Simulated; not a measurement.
**SiO2: rattled cells**

The task, for SiO2: see what random moves of the atoms cost.

Method: DFT LDA, scalar-relativistic, plane waves, PAW.

### Step 1. The starting structure

The structure is tetragonal, space group I-42d (No. 122). Conventional cell: a = 4.748 Å, b = 4.748 Å, c = 7.488 Å, α = 90.00°, β = 90.00°, γ = 90.00°. Si (site symmetry -4) is surrounded by 4 O at 1.62 Å. O (site symmetry 2) has 2 Si at 1.62 Å in its first shell of neighbours.

Coordinates:

```cif
data_structure
_symmetry_space_group_name_H-M 'I-42d'
_symmetry_Int_Tables_number 122
_cell_length_a 4.7481
_cell_length_b 4.7481
_cell_length_c 7.4880
_cell_angle_alpha 90.000
_cell_angle_beta 90.000
_cell_angle_gamma 90.000
_cell_volume 168.81
loop_
_atom_site_label
_atom_site_type_symbol
_atom_site_symmetry_multiplicity
_atom_site_Wyckoff_symbol
_atom_site_fract_x
_atom_site_fract_y
_atom_site_fract_z
_atom_site_occupancy
Si1 Si 4 a 0.00000 0.00000 0.00000 1
O1 O 8 d 0.25000 0.62338 0.37500 1
```

Source of the structure: the Crystallography Open Database.

### Step 2. Quick check of gap, pressure and forces

Contents of input.yaml:

```yaml
crystal:
  lattice:
    - [-2.37405, 2.37405, 3.744]
    - [2.37405, -2.37405, 3.744]
    - [2.37405, 2.37405, -3.744]
  atoms:
    - { symbol: Si, position: [0.0, 0.0, 0.0] }
    - { symbol: Si, position: [0.75, 0.25, 0.5] }
    - { symbol: O, position: [0.99838, 0.625, 0.87338] }
    - { symbol: O, position: [0.375, 0.24838, 0.37338] }
    - { symbol: O, position: [0.75162, 0.125, 0.12662] }
    - { symbol: O, position: [0.875, 0.00162, 0.62662] }
basis:
  ecutwfc: 420
kpoints:
  mp_grid: { grid: [6, 6, 6] }
hamiltonian:
  xc: lda
scf:
  occupations: { method: gaussian, width: 0.1 }
output:
  forces: true
  stress: true
  eigenvalues: true
```

The run is started by

```sh
$ dft run input.yaml --threads 2 --pin off --max-ram 5120MiB --backend cpu --events-out ev --progress --plain --runs-dir out
```

The program printed (excerpt; [...] marks lines left out):

```text
Warning: RAYON_NUM_THREADS=2 ignored (pool sized by the plan → 2); use --threads N
[...]
Pseudopotentials: kind: paw
Pseudopotential: Si, paw, valence charge 4, recommended cutoff 420 eV (normal), Si.paw
Pseudopotential: O, paw, valence charge 6, recommended cutoff 420 eV (normal), O.paw
Functional definition: SPW92
[...]
Crystal: 6 atoms, lattice volume = 84.406 Å³
Basis set: ecut = 420 eV, 1637 PW (Γ)
Bands: 22, of which v1, the nominal top of the filled ones, is band 16 counted from 1 (15 counted from 0)
Symmetry: 8 space group operations
Space group: I-42d (ITA 122), of the structure as read, at distance tolerance 4.4e-5 Å
k-points: 30 of 216 (time reversal used)
[...]
SCF iter   1: F=—  HF=-3445.356231 eV  |F-HF|=—  |Δ(HF+E_count)|=         —  Δρ=1.22e-2  dr2=1.13e-1  ethr=1.77e-3  ⟨swp⟩=6.1  Hψ=3944  notcnv=0
[...]
SCF iter   6: F=-3445.323727 eV  HF=-3445.323727 eV  |F-HF|=4.18e-9  |Δ(HF+E_count)|=   2.30e-8  Δρ=2.61e-6  dr2=5.60e-9  ethr=3.13e-10  ⟨swp⟩=9.6  Hψ=3228  notcnv=0
[...]
SCF converged after 6 iterations
Free energy (F): -3445.323727 eV
[...]
E sigma→0 (E₀):  -3445.323727 eV
Fermi energy:    3.739213 eV
[...]
--- Forces (eV/Å), atoms counted from 1 ---
  atom   1  Si    -0.00000000    -0.00000000     0.00000000
  atom   2  Si     0.00000000     0.00000000     0.00000000
  atom   3  O     -0.00000000    -0.28793370     0.00000000
  atom   4  O     -0.28793370     0.00000000     0.00000000
  atom   5  O      0.00000000     0.28793370     0.00000000
  atom   6  O      0.28793370     0.00000000    -0.00000000
[...]
--- Stress (GPa, compression-positive) ---
       -2.265176       0.000000      -0.000000
        0.000000      -2.265176       0.000000
        0.000000       0.000000      -4.284311
  P = ⅓ Tr σ = -2.9382 GPa (-29.382 kbar)
--- Band table (eV; the first three rows and the last of 30) ---
  k-point 0: bands = ["-18.0155", "-15.8243", "-15.8045", "-15.8045", "-7.9907", "-4.4647", "-4.4647", "-4.1959", "-1.6438", "-1.2015", "-0.5314", "-0.5314", "-0.4971", "-0.2041", "0.8297", "0.8297", "6.6475", "9.2827", "11.9279", "11.9279", "11.9943"]
[...]
```

Run time: 5.6 s. Hardware: 2 threads of Intel Xeon at 2.50GHz (Skylake/Cascade Lake), shared host; peak memory 0.34 GiB.

The cell is taken as given, not relaxed at this level.

### Step 3. Zero of the scan

input.yaml, as its differences from that of step 2:

```diff
@@ -15,3 +15,3 @@
 kpoints:
-  mp_grid: { grid: [6, 6, 6] }
+  mp_grid: { grid: [8, 8, 8] }
 hamiltonian:
@@ -19,3 +19,3 @@
 scf:
-  occupations: { method: gaussian, width: 0.1 }
+  occupations: { method: gaussian, width: 0.05 }
 output:
@@ -24 +24,5 @@
   eigenvalues: true
+  write_density: true
+  write_potential: true
+  elf: true
+  volumetric_format: npy
```

The run is started by

```sh
$ dft run input.yaml --threads 2 --pin off --max-ram 5120MiB --backend cpu --events-out ev --progress --plain --runs-dir out
```

The program printed (excerpt; [...] marks lines left out):

```text
Warning: RAYON_NUM_THREADS=2 ignored (pool sized by the plan → 2); use --threads N
[...]
[... 4 set-up lines as earlier in the session ...]
[...]
Crystal: 6 atoms, lattice volume = 84.406 Å³
Basis set: ecut = 420 eV, 1637 PW (Γ)
Bands: 22, of which v1, the nominal top of the filled ones, is band 16 counted from 1 (15 counted from 0)
[... 2 set-up lines as earlier in the session ...]
k-points: 59 of 512 (time reversal used)
[...]
SCF iter   1: F=—  HF=-3445.355184 eV  |F-HF|=—  |Δ(HF+E_count)|=         —  Δρ=1.20e-2  dr2=1.10e-1  ethr=1.77e-3  ⟨swp⟩=6.5  Hψ=7538  notcnv=0
[...]
SCF iter   6: F=-3445.323740 eV  HF=-3445.323740 eV  |F-HF|=6.31e-10  |Δ(HF+E_count)|=   4.86e-9  Δρ=2.45e-6  dr2=2.27e-9  ethr=3.13e-10  ⟨swp⟩=13.6  Hψ=9682  notcnv=0
[...]
SCF converged after 6 iterations
Free energy (F): -3445.323740 eV
[...]
E sigma→0 (E₀):  -3445.323740 eV
Fermi energy:    3.738795 eV
[...]
--- Forces (eV/Å), atoms counted from 1 ---
  atom   1  Si     0.00000000    -0.00000000    -0.00000000
  atom   2  Si     0.00000000     0.00000000    -0.00000000
  atom   3  O     -0.00000000    -0.28787205     0.00000000
  atom   4  O     -0.28787205    -0.00000000     0.00000000
  atom   5  O     -0.00000000     0.28787205    -0.00000000
  atom   6  O      0.28787205     0.00000000     0.00000000
[...]
--- Stress (GPa, compression-positive) ---
       -2.264503       0.000000       0.000000
       -0.000000      -2.264503       0.000000
        0.000000       0.000000      -4.283982
  P = ⅓ Tr σ = -2.9377 GPa (-29.377 kbar)
--- Band table (eV; the first three rows and the last of 59) ---
[... band rows left out ...]
[...]
```

Run time: 12 s. Hardware: 2 threads of Intel Xeon at 2.50GHz (Skylake/Cascade Lake), shared host; peak memory 0.39 GiB.

Axes a, b and c in the maps are those of this run's conventional cell (a, b, c = 4.748, 4.748, 7.488 Å).

Density in a lattice plane of the grid's cell (edges 4.75 and 7.49 Å, at 0.000 of the third edge), which holds Si.

Ten even steps from ' ' (0.00 e/Å³) to '@' (1.85 e/Å³):
```
  ..--====--..      ..--====--..
..::==%%@@##--......--##@@%%==::
....--##@@%%==::..::==%%@@##--..
    ..--====--..  ..--====--..  
      ....::..      ..::....    
          ......  ......        
          ..............        
            ..........          
                                
                                
                                
                                
                                
                                
                                
                                
......                      ....
........                  ......
  ......                  ......
    ..::....          ....::..  
```
Columns run along the first of these edges and rows up along the second, over one cell in 16 and 20 even steps from the bottom left corner. Atoms in the plane (fractional): Si at (0.00, 0.00), Si at (0.50, 0.75).

ELF in the same plane.

Ten even steps from '0' (0.00) to '9' (0.81):
```
1389986202689983
2699998414899996
1489999626999984
0268998313899862
0134542141245431
0000121111121000
0000133222331000
0001233212332100
0000111101111000
0000000000000000
0000000000000000
0000000000000000
0000000000000000
0000000000000000
0000000000000000
0111100000001111
1233210000012332
2333100000001333
1112100000001211
5124542101245421
```
Columns run along the first of these edges and rows up along the second, over one cell in 16 and 20 even steps from the bottom left corner. Atoms in the plane (fractional): Si at (0.00, 0.00), Si at (0.50, 0.75).

Both are smooth fields of the valence electrons: close to the nuclei they are not physical.

The highest ELF values outside the cores: 0.86 beside O, off the lines to its neighbours, 0.6 Å from O; 0.85 on the O–Si line, 0.7 Å from O.

The reference gives a free energy of -3445.3237 eV, pressure -2.94 GPa, largest force 0.288 eV/Å and gap on the mesh 5.82 eV.

### Step 4. Setting up rattled cells

All atoms are moved at random with no net shift, in some cells together with a random strain.

### Step 5. At rms move = 0.108 Å

Contents of input.yaml:

```yaml
crystal:
  lattice:
    - [-2.4126559014, 2.4467432719, 3.8607365948]
    - [2.3931220585, -2.3326426602, 3.7759997153]
    - [2.3877153193, 2.3077020781, -3.7883860187]
  atoms:
    - { symbol: Si, position: [0.0228814181, 0.0248826821, 0.0306356864] }
    - { symbol: Si, position: [0.7407908925, 0.2590561285, 0.4952762232] }
    - { symbol: O, position: [0.993238486, 0.6044305266, 0.8723263406] }
    - { symbol: O, position: [0.3427462698, 0.2325442286, 0.3380517889] }
    - { symbol: O, position: [0.7727796062, 0.1402317457, 0.157556627] }
    - { symbol: O, position: [0.8775633274, -0.0111453116, 0.6061533338] }
basis:
  ecutwfc: 420
kpoints:
  mp_grid: { grid: [8, 8, 8] }
hamiltonian:
  xc: lda
scf:
  occupations: { method: gaussian, width: 0.05 }
output:
  forces: true
  stress: true
  eigenvalues: true
```

The run is started by

```sh
$ dft run input.yaml --threads 2 --pin off --max-ram 5120MiB --backend cpu --events-out ev --progress --plain --runs-dir out
```

The program printed (excerpt; [...] marks lines left out):

```text
Warning: RAYON_NUM_THREADS=2 ignored (pool sized by the plan → 2); use --threads N
[...]
[... 4 set-up lines as earlier in the session ...]
[...]
Crystal: 6 atoms, lattice volume = 86.770 Å³
Basis set: ecut = 420 eV, 1685 PW (Γ)
Bands: 22, of which v1, the nominal top of the filled ones, is band 16 counted from 1 (15 counted from 0)
Symmetry: 1 space group operations
Space group: P1 (ITA 1), of the structure as read, at distance tolerance 4.4e-5 Å
k-points: 260 of 512 (time reversal used)
[...]
SCF iter   1: F=—  HF=-3443.371534 eV  |F-HF|=—  |Δ(HF+E_count)|=         —  Δρ=1.19e-2  dr2=1.11e-1  ethr=1.77e-3  ⟨swp⟩=6.9  Hψ=33945  notcnv=0  defer=7
[...]
SCF iter   8: F=-3443.340511 eV  HF=-3443.340511 eV  |F-HF|=1.71e-9  |Δ(HF+E_count)|=   1.70e-8  Δρ=4.17e-6  dr2=5.06e-9  ethr=3.13e-10  ⟨swp⟩=4.3  Hψ=18102  notcnv=0
[...]
SCF converged after 8 iterations
Free energy (F): -3443.340511 eV
[...]
E sigma→0 (E₀):  -3443.340511 eV
Fermi energy:    3.528086 eV
[...]
--- Forces (eV/Å), atoms counted from 1 ---
  atom   1  Si    -6.04520859   -10.39969246    -8.76320147
  atom   2  Si    -0.60519921     1.07821864    -2.60673072
  atom   3  O      3.76549983    -0.70603523     2.32341929
  atom   4  O      3.03433458    10.65317399     8.61979838
  atom   5  O     -2.19779934    -0.82399926     1.65340863
  atom   6  O      2.04836480     0.19829779    -1.22673182
[...]
--- Stress (GPa, compression-positive) ---
       -3.234302      14.737322       6.021245
       14.737324       6.450705      15.438387
        6.021248      15.438387       0.338121
  P = ⅓ Tr σ = 1.1848 GPa (11.848 kbar)
--- Band table (eV; the first three rows and the last of 260) ---
[... band rows left out ...]
[...]
```

Wall time 50 s (2 threads of Intel Xeon at 2.50GHz (Skylake/Cascade Lake), shared host); peak memory 0.65 GiB.

### Step 6. rms move = 0.433 Å

Contents of input.yaml:

```yaml
crystal:
  lattice:
    - [-2.37405, 2.37405, 3.744]
    - [2.37405, -2.37405, 3.744]
    - [2.37405, 2.37405, -3.744]
  atoms:
    - { symbol: Si, position: [-0.0187255217, -0.0023366277, -0.0856182149] }
    - { symbol: Si, position: [0.7920464949, 0.3154050627, 0.6473700523] }
    - { symbol: O, position: [0.9800082962, 0.7316815134, 0.9558736053] }
    - { symbol: O, position: [0.4202177722, 0.2483401902, 0.4300049363] }
    - { symbol: O, position: [0.7118694389, 3.75684e-05, 0.0208774237] }
    - { symbol: O, position: [0.8645835195, -0.0431277069, 0.5314921974] }
basis:
  ecutwfc: 420
kpoints:
  mp_grid: { grid: [8, 8, 8] }
hamiltonian:
  xc: lda
scf:
  occupations: { method: gaussian, width: 0.05 }
output:
  forces: true
  stress: true
  eigenvalues: true
```

The run is started by

```sh
$ dft run input.yaml --threads 2 --pin off --max-ram 5120MiB --backend cpu --events-out ev --progress --plain --runs-dir out
```

The program printed (excerpt; [...] marks lines left out):

```text
Warning: RAYON_NUM_THREADS=2 ignored (pool sized by the plan → 2); use --threads N
[...]
[... 4 set-up lines as earlier in the session ...]
[...]
Crystal: 6 atoms, lattice volume = 84.406 Å³
Basis set: ecut = 420 eV, 1637 PW (Γ)
Bands: 22, of which v1, the nominal top of the filled ones, is band 16 counted from 1 (15 counted from 0)
[... 2 set-up lines as earlier in the session ...]
k-points: 260 of 512 (time reversal used)
[...]
SCF iter   1: F=—  HF=-3435.501795 eV  |F-HF|=—  |Δ(HF+E_count)|=         —  Δρ=2.41e-2  dr2=4.62e-1  ethr=1.77e-3  ⟨swp⟩=7.0  Hψ=36219  notcnv=0  defer=5
[...]
Free energy (F): -3435.418615 eV
[...]
E sigma→0 (E₀):  -3435.418570 eV
Entropy (-TS):   -0.000091 eV (-0.015 meV/atom)
Fermi energy:    3.866822 eV
[...]
--- Forces (eV/Å), atoms counted from 1 ---
  atom   1  Si     6.96395941     1.79633445     0.72804270
  atom   2  Si    -0.52805852    -1.24788993     4.33638584
  atom   3  O    -11.54575134     7.43571896    -7.61694434
  atom   4  O      0.20240670    -5.51715082    -1.71820582
  atom   5  O      5.52083424    -3.47833306     3.36741557
  atom   6  O     -0.61339413     1.01142221     0.90332050
[...]
--- Stress (GPa, compression-positive) ---
        6.583973     -24.560682       6.694135
      -24.560685      16.934519     -14.831994
        6.694137     -14.831993       8.435725
  P = ⅓ Tr σ = 10.6514 GPa (106.514 kbar)
--- Band table (eV; the first three rows and the last of 260) ---
  k-point 0: bands = ["-18.7296", "-17.3890", "-15.3241", "-13.0146", "-7.1390", "-4.6512", "-3.8844", "-3.6352", "-2.5144", "-1.8536", "-1.1024", "-0.1236", "0.7902", "1.2592", "1.7947", "3.4630", "3.9348", "6.6927", "9.0432", "10.6940", "10.8980"]
[...]
```

Wall time 49 s (2 threads of Intel Xeon at 2.50GHz (Skylake/Cascade Lake), shared host); peak memory 0.64 GiB.

### Step 7. Point rms move = 0.248 Å

Contents of input.yaml:

```yaml
crystal:
  lattice:
    - [-2.4332013618, 2.3913218873, 3.7156562265]
    - [2.3965207178, -2.360118194, 3.6726111381]
    - [2.4178849652, 2.3448017974, -3.6958701346]
  atoms:
    - { symbol: Si, position: [0.0666412286, 0.0650535107, 0.0345182399] }
    - { symbol: Si, position: [0.7542707373, 0.2528397425, 0.5363487772] }
    - { symbol: O, position: [0.998379687, 0.5654310018, 0.8270238655] }
    - { symbol: O, position: [0.3564915013, 0.2308117792, 0.3797428699] }
    - { symbol: O, position: [0.678049958, 0.1057952931, 0.0694290299] }
    - { symbol: O, position: [0.8961668878, 0.0300686726, 0.6529372176] }
basis:
  ecutwfc: 420
kpoints:
  mp_grid: { grid: [8, 8, 8] }
hamiltonian:
  xc: lda
scf:
  occupations: { method: gaussian, width: 0.05 }
output:
  forces: true
  stress: true
  eigenvalues: true
  write_density: true
  write_potential: true
  elf: true
  volumetric_format: npy
```

The run is started by

```sh
$ dft run input.yaml --threads 2 --pin off --max-ram 5120MiB --backend cpu --events-out ev --progress --plain --runs-dir out
```

The program printed (excerpt; [...] marks lines left out):

```text
Warning: RAYON_NUM_THREADS=2 ignored (pool sized by the plan → 2); use --threads N
[...]
[... 4 set-up lines as earlier in the session ...]
[...]
Crystal: 6 atoms, lattice volume = 84.228 Å³
Basis set: ecut = 420 eV, 1633 PW (Γ)
Bands: 22, of which v1, the nominal top of the filled ones, is band 16 counted from 1 (15 counted from 0)
[... 2 set-up lines as earlier in the session ...]
k-points: 260 of 512 (time reversal used)
[...]
SCF iter   1: F=—  HF=-3437.185666 eV  |F-HF|=—  |Δ(HF+E_count)|=         —  Δρ=1.21e-2  dr2=1.06e-1  ethr=1.77e-3  ⟨swp⟩=7.3  Hψ=35589  notcnv=0  defer=6
[...]
SCF iter   8: F=-3437.157301 eV  HF=-3437.157301 eV  |F-HF|=6.78e-9  |Δ(HF+E_count)|=   7.08e-8  Δρ=6.04e-6  dr2=1.70e-8  ethr=3.13e-10  ⟨swp⟩=14.7  Hψ=41858  notcnv=0
[...]
SCF converged after 8 iterations
Free energy (F): -3437.157301 eV
[...]
E sigma→0 (E₀):  -3437.157301 eV
Fermi energy:    3.981070 eV
[...]
--- Forces (eV/Å), atoms counted from 1 ---
  atom   1  Si    -8.52437629   -19.64516093   -16.77315826
  atom   2  Si    -6.38679108   -10.66127266     0.28844953
  atom   3  O     10.16777114     3.03812992     9.52408133
  atom   4  O      9.30756272    21.90215266     8.66867474
  atom   5  O     -0.09077677     3.17917067     0.68220355
  atom   6  O     -4.47354995     2.18685507    -2.39037307
[...]
--- Stress (GPa, compression-positive) ---
        8.700738      28.846436      29.869325
       28.846441      63.166122      10.581943
       29.869327      10.581941      10.285615
  P = ⅓ Tr σ = 27.3842 GPa (273.842 kbar)
--- Band table (eV; the first three rows and the last of 260) ---
[... band rows left out ...]
[...]
```

It took 59 s on 2 threads of Intel Xeon at 2.50GHz (Skylake/Cascade Lake), shared host; peak memory 0.65 GiB.

Density in a lattice plane of the grid's cell (edges 5.04 and 5.00 Å, at 0.231 of the third edge), which holds Si and O.

Ten even steps from ' ' (0.01 e/Å³) to '@' (7.51 e/Å³):
```
                                                
                                                
                                                
                                            ....
                                          ......
                                          ....  
                                                
                                                
                    ........                    
                ..------::..                    
            ..::++####++::..                    
          ..::**@@@@##==::..                    
          ::++%%@@%%++::..                      
        ..::++####==::..          ........      
        ..::--==--..            ....::....      
        ..........            ..::----::..      
                              ..------::..      
                            ..::--::::..        
                            ........            
                                                
```
Columns run along the first of these edges and rows up along the second, over one cell in 24 and 20 even steps from the bottom left corner. Atoms in the plane (fractional): Si at (0.75, 0.54), O at (0.36, 0.38).

ELF in the same plane.

Ten even steps from '0' (0.00) to '9' (0.86):
```
666431000025788764211245
776531000024565421012457
765421000012221100024677
764210000000000000246777
543100000000000001356776
421000000000111112356665
210000001234443211233443
110000024678776411111122
100000368999998511210111
100003699999999512210111
100026898778998311123322
100258985369985213566532
211379964579863257887653
312589987887522589988764
323689999874124789998865
423589998631136899999876
312367775200258999998875
211234431001479999998654
222221100013689999875432
444321000025799998642223
```
Columns run along the first of these edges and rows up along the second, over one cell in 24 and 20 even steps from the bottom left corner. Atoms in the plane (fractional): Si at (0.75, 0.54), O at (0.36, 0.38).

Both are smooth fields of the valence electrons: close to the nuclei they are not physical.

Maxima of ELF outside the ion cores: 0.88 beside O, off the lines to its neighbours, 0.6 Å from O; 0.87 on the O–Si line, 0.8 Å from O; 0.85 in the shell around O, 0.6 Å from O.

### Step 8. rms move = 0.047 Å

Contents of input.yaml:

```yaml
crystal:
  lattice:
    - [-2.3597250622, 2.3039954608, 3.6777169434]
    - [2.3679236425, -2.4071065628, 3.7482978064]
    - [2.3854371507, 2.4328186512, -3.7430991313]
  atoms:
    - { symbol: Si, position: [0.0033085887, 0.004526639, 0.0065337134] }
    - { symbol: Si, position: [0.7536381526, 0.2561321363, 0.5012658602] }
    - { symbol: O, position: [0.9912794312, 0.6160458707, 0.8726645416] }
    - { symbol: O, position: [0.3734516118, 0.2470464726, 0.3691394704] }
    - { symbol: O, position: [0.747823367, 0.1093894864, 0.11706176] }
    - { symbol: O, position: [0.8804988486, 0.016859395, 0.6333346543] }
basis:
  ecutwfc: 420
kpoints:
  mp_grid: { grid: [8, 8, 8] }
hamiltonian:
  xc: lda
scf:
  occupations: { method: gaussian, width: 0.05 }
output:
  forces: true
  stress: true
  eigenvalues: true
```

The run is started by

```sh
$ dft run input.yaml --threads 2 --pin off --max-ram 5120MiB --backend cpu --events-out ev --progress --plain --runs-dir out
```

The program printed (excerpt; [...] marks lines left out):

```text
Warning: RAYON_NUM_THREADS=2 ignored (pool sized by the plan → 2); use --threads N
[...]
[... 4 set-up lines as earlier in the session ...]
[...]
Crystal: 6 atoms, lattice volume = 83.583 Å³
Basis set: ecut = 420 eV, 1623 PW (Γ)
Bands: 22, of which v1, the nominal top of the filled ones, is band 16 counted from 1 (15 counted from 0)
[... 2 set-up lines as earlier in the session ...]
k-points: 260 of 512 (time reversal used)
[...]
SCF iter   1: F=—  HF=-3445.120199 eV  |F-HF|=—  |Δ(HF+E_count)|=         —  Δρ=1.20e-2  dr2=1.08e-1  ethr=1.77e-3  ⟨swp⟩=6.7  Hψ=33591  notcnv=0  defer=10
[...]
SCF iter   7: F=-3445.089395 eV  HF=-3445.089395 eV  |F-HF|=9.40e-9  |Δ(HF+E_count)|=   5.22e-8  Δρ=4.27e-6  dr2=1.25e-8  ethr=3.13e-10  ⟨swp⟩=4.0  Hψ=18980  notcnv=0
[...]
SCF converged after 7 iterations
Free energy (F): -3445.089395 eV
[...]
E sigma→0 (E₀):  -3445.089395 eV
Fermi energy:    3.884165 eV
[...]
--- Forces (eV/Å), atoms counted from 1 ---
  atom   1  Si    -2.35294577    -1.35966252     0.15179080
  atom   2  Si    -1.64299992    -0.20736420    -0.88341094
  atom   3  O      2.22973144    -0.11065080     2.52682682
  atom   4  O      0.29854212     0.37184227     0.28352766
  atom   5  O      1.37262500    -0.13953395    -0.67437817
  atom   6  O      0.09503632     1.44535076    -1.40434162
[...]
--- Stress (GPa, compression-positive) ---
        2.358938      -0.199012       1.515760
       -0.199012       0.945732       8.242883
        1.515760       8.242884      -0.457134
  P = ⅓ Tr σ = 0.9492 GPa (9.492 kbar)
--- Band table (eV; the first three rows and the last of 260) ---
[... band rows left out ...]
[...]
```

Run time: 42 s. Hardware: 2 threads of Intel Xeon at 2.50GHz (Skylake/Cascade Lake), shared host; peak memory 0.64 GiB.

(Part 1 of 2 ends here.)
